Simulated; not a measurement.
# ScB₂: competing structures

Method: DFT PBE, scalar-relativistic, plane waves, PAW. Settings: cutoff 420 eV, Γ-centred meshes no coarser than 0.19 Å⁻¹ for metals and 0.3 Å⁻¹ for insulators (2π included), Gaussian smearing.

Temperature and zero-point effects are left out. Larger cells and other orderings weren't all tried, so the list isn't exhaustive. For metals, differences of a few meV/atom aren't resolved. No run is spin-polarised.

| # | started from | space group | atoms | V (Å³/atom) | ΔE (meV/atom) | gap on mesh (eV) |
| --- | --- | --- | --- | --- | --- | --- |
| 1 | database cell | P6/mmm (No. 191) | 3 | 10.0 | 0 | 0.00 |
| 2 | Fe2P type, changed | P-62m (No. 189) | 9 | 11.6 | 1266 | 0.00 |
| 3 | MoSi2 (C11b) type | I4/mmm (No. 139) | 3 | 10.4 | 1288 | 0.00 |
| 4 | fluorite type | Fm-3m (No. 225) | 3 | 13.1 | 1811 | 0.00 |

The lowest structure: Space group P6/mmm (No. 191), hexagonal, a = 3.142 Å, c = 3.524 Å. Around Sc lie 12 B at 2.53 Å; B is coordinated by 3 B at 1.81 Å. Its energy against the elements is -0.84 eV/atom. Energies over the elements count from the lowest elemental structures computed at the same level, with no empirical corrections.

```
Sc B
1.0
     3.14242    0.00000    0.00000
    -1.57121    2.72142    0.00000
     0.00000    0.00000    3.52383
Sc B
1 2
Direct
  0.00000 0.00000 0.00000
  0.33333 0.66667 0.50000
  0.66667 0.33333 0.50000
```

The second: Space group P-62m (No. 189), hexagonal, a = 5.256 Å, c = 4.373 Å. Sc on Wyckoff site c (2 atoms of the primitive cell) is coordinated by 3 B at 2.27 Å; Sc on Wyckoff site b (1 atom of the primitive cell) has 9 B at 2.38–2.51 Å and 3 B at 2.74 Å; around B on Wyckoff site f (3 atoms of the primitive cell) lie 2 B at 1.62 Å; around B on Wyckoff site g (3 atoms of the primitive cell) lie 1 Sc at 2.51 Å, 6 B at 2.64–2.69 Å and 5 Sc at 2.66–2.74 Å.

Cost: 9 of the runs behind this (inputs of 2 to 12 atoms) took 0.82 s to 2.2 min of wall time each (median 29 s), on 1 to 8 threads of Arm Neoverse V1 (where recorded). Launch command of the longest: `dft run input.yaml --threads 1 --pin off --max-ram 2560MiB --backend cpu --events-out ev --progress --plain --runs-dir out`. Some hosts were shared, and the program was a development build.
